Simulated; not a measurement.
# NbRh (P4/mmm): further runs

Runs on NbRh. Level: LDA. Tasks: single point, equation of state.

Everything below comes from runs of the program. Logs are shortened: lines on timing, memory, paths and dates and some standing lists are left out, and cuts for length are marked.

**1. Starting point**

Symmetry: P4/mmm, No. 123, tetragonal system. The conventional cell has a = 2.842 Å, b = 2.842 Å, c = 3.809 Å, α = 90.00°, β = 90.00°, γ = 90.00°. Rh (site symmetry 4/mmm) has 8 Nb at 2.77 Å and 4 Rh at 2.84 Å as nearest neighbours. Nb (site symmetry 4/mmm) has 8 Rh at 2.77 Å and 4 Nb at 2.84 Å as nearest neighbours.

**2. Single point, LDA, 14.46 Å³/atom (volume scaled by 0.94)**

input.yaml reads:

```yaml
crystal:
  lattice:
    - [2.783983721, 0.0, 0.0]
    - [0.0, 2.783983721, 0.0]
    - [0.0, 0.0, 3.7312434881]
  atoms:
    - { symbol: Rh, position: [0.5, 0.5, 0.5] }
    - { symbol: Nb, position: [0.0, 0.0, 0.0] }
hamiltonian:
  xc: lda
  pseudopotentials: { kind: paw }
kpoints:
  mp_grid: { grid: [9, 9, 7] }
scf:
  occupations: { method: fermi_dirac, width: 0.05 }
output:
  forces: true
  stress: true
  eigenvalues: true
  write_density: true
  write_potential: true
  elf: true
  volumetric_format: npy
```

Potentials or basis: built-in PAW.

On the command line:

```console
> dft run input.yaml --threads 2 --pin off --max-ram 5632MiB --backend cpu --events-out ev --progress --plain --runs-dir out
```

Output:

```text
Warning: RAYON_NUM_THREADS=2 ignored (pool sized by the plan → 2); use --threads N
Engine: dft, x86_64-unknown-linux-gnu
Pseudopotentials: kind: paw
Pseudopotential: Rh, paw, valence charge 17, recommended cutoff 420 eV (normal), Rh.paw
Pseudopotential: Nb, paw, valence charge 13, recommended cutoff 420 eV (normal), Nb.paw
Functional definition: SPW92
  exchange = slater_x
  correlation = pw_c
Crystal: 2 atoms, lattice volume = 28.919 Å³
Basis set: ecut = 420 eV, 553 PW (Γ)
Bands: 19, of which v1, the nominal top of the filled ones, is band 15 counted from 1 (14 counted from 0)
Symmetry: 16 space group operations
Space group: P4/mmm (ITA 123), of the structure as read, at distance tolerance 3.1e-5 Å
k-points: 60 of 567
Non-local potential: Rh, projectors of the file, l = 0: 3, l = 1: 2, l = 2: 2, l = 3: 1
Non-local potential: Nb, projectors of the file, l = 0: 3, l = 1: 2, l = 2: 2, l = 3: 1
PAW form: soft (Blöchl's): semilocal exchange-correlation on the pseudo side does not see the compensation charge
PAW frozen core: Rh, regenerated for the run's functional, and the local potential with it (the file was generated under x = pbe(κ = 0.804, μ = 0.2195149727645171), c = pbe(β = 0.06672455060314922))
PAW frozen core: Nb, regenerated for the run's functional, and the local potential with it (the file was generated under x = pbe(κ = 0.804, μ = 0.2195149727645171), c = pbe(β = 0.06672455060314922))
PAW one-centre angular grid: Rh, 590 points (default); XC on 64 Gauss nodes
PAW one-centre angular grid: Nb, 590 points (default); XC on 64 Gauss nodes
Initial density: superposition of atomic densities (neutral atoms: chi_scale 0, normalization atom), corrected by the library's trained network
Initial wavefunctions: pseudopotential atomic-orbital guess
Functional: x = slater, c = lda
SCF iter   1: F=—  HF=-10722.082261 eV  |F-HF|=—  |Δ(HF+E_count)|=         —  Δρ=7.14e-3  dr2=5.58e-3  ethr=1.77e-3  ⟨swp⟩=4.6  Hψ=4694  notcnv=0
preconditioner: auto → none  [metal: Δε(μ)=0.032 eV  Ē_g=5.707 eV  σ=0.050 eV  W_gap=0.16  n_scr=6 (ndim 8)  ℏωp=25.8 eV  f_vac=0.000  D(μ)=1.40/eV (n_scr^D=14)  sad-step TF]
SCF iter   2: F=—  HF=-10722.083087 eV  |F-HF|=—  |Δ(HF+E_count)|=   8.26e-4  Δρ=4.34e-3  dr2=3.51e-3  ethr=1.86e-5  ⟨swp⟩=2.0  Hψ=1951  notcnv=0
SCF iter   3: F=—  HF=-10722.082564 eV  |F-HF|=—  |Δ(HF+E_count)|=   5.22e-4  Δρ=4.81e-4  dr2=4.59e-5  ethr=1.17e-5  ⟨swp⟩=1.4  Hψ=1181  notcnv=0
SCF iter   4: F=—  HF=-10722.082555 eV  |F-HF|=—  |Δ(HF+E_count)|=   9.49e-6  Δρ=1.81e-4  dr2=1.17e-5  ethr=1.53e-7  ⟨swp⟩=2.0  Hψ=2035  notcnv=0
iter 5 did not close the SCF: its close was put off for the readings that it lacked (scf_convergence_deferred on its scf_iter line)
SCF iter   5: F=-10722.082553 eV  HF=-10722.082553 eV  |F-HF|=1.39e-8  |Δ(HF+E_count)|=   2.07e-6  Δρ=2.54e-5  dr2=6.24e-8  ethr=3.90e-8  ⟨swp⟩=2.1  Hψ=1558  notcnv=0
SCF iter   6: F=-10722.082553 eV  HF=-10722.082553 eV  |F-HF|=1.73e-9  |Δ(HF+E_count)|=  4.24e-10  Δρ=5.37e-6  dr2=4.43e-9  ethr=2.08e-10  ⟨swp⟩=5.4  Hψ=6618  notcnv=0
SCF 1 converged in 6 iterations: F = -10722.082553 eV  dr2 = 4.43e-9
SCF converged after 6 iterations
Free energy (F): -10722.082553 eV
Harris-Foulkes:  -10722.082553 eV  (|F-HF|=1.73e-9)
Internal energy: -10722.071101 eV  (E = F + TS)
E sigma→0 (E₀):  -10722.076827 eV
Entropy (-TS):   -0.011452 eV (-5.726 meV/atom)
Fermi energy:    21.924870 eV
--- Per-component energies (eV) ---
  E_band       = -112.558579
  E_kinetic    = 976.130496
  E_local      = -2267.900815  (includes V_loc(G=0)·N_el)
  E_nonlocal   = 484.385038
  E_hartree    = 787.780181
  E_xc         = -398.249253
  E_vxc        = -494.980806  (∫ρ·V_xc dr)
  E_paw        = -6429.337173  (= ΣΔE_a)
  E_vpaw       = -385.750884  (= ΣTr[D̂ρ^β])
  E_aug_tail   = 0.000768  (compensation charges beyond the density's cutoff)
  E_ewald      = -3875.928520
  E_core_change = 1.048177  (= ΣΔE_core)
  E_smearing   = -0.011452  (= −TS)
  E_closure    = 0.000000  (closes the sum)
  Σ components = -10722.082553   (vs F -10722.082553, Δ=0.00e0)
--- Forces (eV/Å), atoms counted from 1 ---
  atom   1  Rh     0.00000000    -0.00000000    -0.00000000
  atom   2  Nb    -0.00000000     0.00000000     0.00000000
  max |Σ_I F_I| component: 1.44e-28 eV/Å
--- Stress (GPa, compression-positive) ---
        8.584412      -0.000000       0.000000
       -0.000000       8.584412      -0.000000
        0.000000      -0.000000      14.048052
  P = ⅓ Tr σ = 10.4056 GPa (104.056 kbar)
--- Band table (eV; the first three rows and the last of 60) ---
  k-point 0: bands = ["-56.5088", "-32.6732", "-24.5603", "-24.3222", "-24.3222", "-8.8179", "-8.2000", "-8.2000", "14.5634", "15.9392", "16.4300", "19.4523", "19.4523", "20.8876", "21.1923", "23.2384", "26.4746", "26.4746", "26.6889"]
  k-point 1: bands = ["-56.5087", "-32.6749", "-24.5563", "-24.3219", "-24.3219", "-8.8444", "-8.2022", "-8.2022", "14.8855", "16.1407", "16.5575", "19.5743", "19.5743", "20.6188", "21.2262", "22.8897", "25.9391", "25.9391", "25.9987"]
  k-point 2: bands = ["-56.5085", "-32.6786", "-24.5472", "-24.3210", "-24.3210", "-8.9035", "-8.2069", "-8.2069", "15.7504", "16.6726", "16.9074", "19.8948", "19.8948", "19.9718", "21.3053", "21.8907", "24.5218", "24.8815", "24.8815"]
  k-point 59: bands = ["-56.4599", "-32.3884", "-24.5694", "-24.5685", "-24.5037", "-9.2205", "-9.2201", "-8.6584", "17.4737", "17.8771", "18.2971", "18.4290", "19.9438", "20.0501", "20.8258", "22.5974", "24.9042", "27.8693", "30.8891"]
```

Run time: 1.8 s. Hardware: 2 threads of AMD EPYC (Zen 3), shared host; peak memory 0.34 GiB.

Results:

| Property | Result |
| --- | --- |
| Free energy | -10722.0826 eV |
| Pressure | 10.4 GPa |
| Band gap on the k mesh | none (metal or under the smearing width) |

Caveat: the PAW data sets come from PBE, with cores solved anew for the run's functional, which leaves a small shift of forces and pressure.

**3. Single point, LDA, 14.77 Å³/atom (volume scaled by 0.96)**

input.yaml reads:

```yaml
crystal:
  lattice:
    - [2.8035898861, 0.0, 0.0]
    - [0.0, 2.8035898861, 0.0]
    - [0.0, 0.0, 3.7575207164]
  atoms:
    - { symbol: Rh, position: [0.5, 0.5, 0.5] }
    - { symbol: Nb, position: [0.0, 0.0, 0.0] }
hamiltonian:
  xc: lda
  pseudopotentials: { kind: paw }
kpoints:
  mp_grid: { grid: [9, 9, 7] }
scf:
  occupations: { method: fermi_dirac, width: 0.05 }
output:
  forces: true
  stress: true
  eigenvalues: true
```

Potentials or basis: built-in PAW.

On the command line:

```console
> dft run input.yaml --threads 2 --pin off --max-ram 5632MiB --backend cpu --events-out ev --progress --plain --runs-dir out
```

It took 1.4 s on 2 threads of AMD EPYC (Zen 3), shared host; peak memory 0.34 GiB.

It converged, with:

* Free energy: -10722.1106 eV
* Pressure: 4.3 GPa
* Band gap on the k mesh: none (metal or under the smearing width)

Caveat: the PAW data sets come from PBE, with cores solved anew for the run's functional, which leaves a small shift of forces and pressure.

**4. Single point, LDA, 15.07 Å³/atom (volume scaled by 0.98)**

input.yaml: that of step 3 with these lines changed.

```diff
@@ -2,5 +2,5 @@
   lattice:
-    - [2.8035898861, 0.0, 0.0]
-    - [0.0, 2.8035898861, 0.0]
-    - [0.0, 0.0, 3.7575207164]
+    - [2.8229255998, 0.0, 0.0]
+    - [0.0, 2.8229255998, 0.0]
+    - [0.0, 0.0, 3.7834354713]
   atoms:
@@ -19 +19,5 @@
   eigenvalues: true
+  write_density: true
+  write_potential: true
+  elf: true
+  volumetric_format: npy
```

On the command line:

```console
> dft run input.yaml --threads 2 --pin off --max-ram 5632MiB --backend cpu --events-out ev --progress --plain --runs-dir out
```

It took 1.7 s on 2 threads of AMD EPYC (Zen 3), shared host; peak memory 0.35 GiB.

Results (log left out):

- Free energy: -10722.1165 eV
- Pressure: -1.1 GPa
- Band gap on the k mesh: none (metal or under the smearing width)

Caveat: the PAW data sets come from PBE, with cores solved anew for the run's functional, which leaves a small shift of forces and pressure.

**5. Single point, LDA, 15.38 Å³/atom**

input.yaml: that of step 4 with these lines changed.

```diff
@@ -2,5 +2,5 @@
   lattice:
-    - [2.8229255998, 0.0, 0.0]
-    - [0.0, 2.8229255998, 0.0]
-    - [0.0, 0.0, 3.7834354713]
+    - [2.842, 0.0, 0.0]
+    - [0.0, 2.842, 0.0]
+    - [0.0, 0.0, 3.809]
   atoms:
```

On the command line:

```console
> dft run input.yaml --threads 2 --pin off --max-ram 5632MiB --backend cpu --events-out ev --progress --plain --runs-dir out
```

Wall time 1.8 s (2 threads of AMD EPYC (Zen 3), shared host); peak memory 0.35 GiB.

Results (log left out):

```
Free energy            : -10722.1026 eV
Pressure               : -6.0 GPa
Band gap on the k mesh : none (metal or under the smearing width)
```

Caveat: the PAW data sets come from PBE, with cores solved anew for the run's functional, which leaves a small shift of forces and pressure.

**6. Single point, LDA, 15.69 Å³/atom (volume scaled by 1.02)**

input.yaml: that of step 5 with these lines changed.

```diff
@@ -2,5 +2,5 @@
   lattice:
-    - [2.842, 0.0, 0.0]
-    - [0.0, 2.842, 0.0]
-    - [0.0, 0.0, 3.809]
+    - [2.8608217406, 0.0, 0.0]
+    - [0.0, 2.8608217406, 0.0]
+    - [0.0, 0.0, 3.8342259007]
   atoms:
@@ -19,5 +19 @@
   eigenvalues: true
-  write_density: true
-  write_potential: true
-  elf: true
-  volumetric_format: npy
```

Potentials or basis: built-in PAW.

On the command line:

```console
> dft run input.yaml --threads 2 --pin off --max-ram 5632MiB --backend cpu --events-out ev --progress --plain --runs-dir out
```

Run time: 1.4 s. Hardware: 2 threads of AMD EPYC (Zen 3), shared host; peak memory 0.34 GiB.

Results (log left out):

| Item | Value |
| --- | --- |
| Free energy | -10722.0710 eV |
| Pressure | -10.4 GPa |
| Band gap on the k mesh | none (metal or under the smearing width) |

Caveat: the PAW data sets come from PBE, with cores solved anew for the run's functional, which leaves a small shift of forces and pressure.

**7. Single point, LDA, 16.00 Å³/atom (volume scaled by 1.04)**

input.yaml: that of step 6 with these lines changed.

```diff
@@ -2,5 +2,5 @@
   lattice:
-    - [2.8608217406, 0.0, 0.0]
-    - [0.0, 2.8608217406, 0.0]
-    - [0.0, 0.0, 3.8342259007]
+    - [2.8793990257, 0.0, 0.0]
+    - [0.0, 2.8793990257, 0.0]
+    - [0.0, 0.0, 3.8591241692]
   atoms:
```

On the command line:

```console
> dft run input.yaml --threads 2 --pin off --max-ram 5632MiB --backend cpu --events-out ev --progress --plain --runs-dir out
```

Wall time 1.4 s (2 threads of AMD EPYC (Zen 3), shared host); peak memory 0.34 GiB.

It converged, with:

```
Free energy            : -10722.0235 eV
Pressure               : -14.3 GPa
Band gap on the k mesh : none (metal or under the smearing width)
```

Caveat: the PAW data sets come from PBE, with cores solved anew for the run's functional, which leaves a small shift of forces and pressure.

**8. Single point, LDA, 16.31 Å³/atom (volume scaled by 1.06)**

input.yaml: that of step 7 with these lines changed.

```diff
@@ -2,5 +2,5 @@
   lattice:
-    - [2.8793990257, 0.0, 0.0]
-    - [0.0, 2.8793990257, 0.0]
-    - [0.0, 0.0, 3.8591241692]
+    - [2.8977396413, 0.0, 0.0]
+    - [0.0, 2.8977396413, 0.0]
+    - [0.0, 0.0, 3.8837052406]
   atoms:
```

On the command line:

```console
> dft run input.yaml --threads 2 --pin off --max-ram 5632MiB --backend cpu --events-out ev --progress --plain --runs-dir out
```

Wall time 1.2 s (2 threads of AMD EPYC (Zen 3), shared host); peak memory 0.34 GiB.

Results (log left out):

```
Free energy            : -10721.9618 eV
Pressure               : -17.8 GPa
Band gap on the k mesh : none (metal or under the smearing width)
```

Caveat: the PAW data sets come from PBE, with cores solved anew for the run's functional, which leaves a small shift of forces and pressure.

**9. Equation of state, LDA**

Potentials or basis: built-in PAW.

No new run: the results of the series are fitted here.

Results:

* Equilibrium volume: 15.01 Å³/atom
* Bulk modulus at fixed shape and positions: 258 GPa
* Pressure derivative of the bulk modulus: 4.4

Energy against volume, from the lowest point:
| volume (Å³/atom) | energy (meV/atom) |
| --- | --- |
| 14.460 | 16.98 |
| 14.767 | 2.95 |
| 15.075 | 0.00 |
| 15.383 | 6.95 |
| 15.690 | 22.77 |
| 15.998 | 46.52 |
| 16.306 | 77.35 |

Caveat: the cell was scaled at fixed shape and fractional positions, which overstates the stiffness of a crystal with free parameters, most of all of layers and chains.
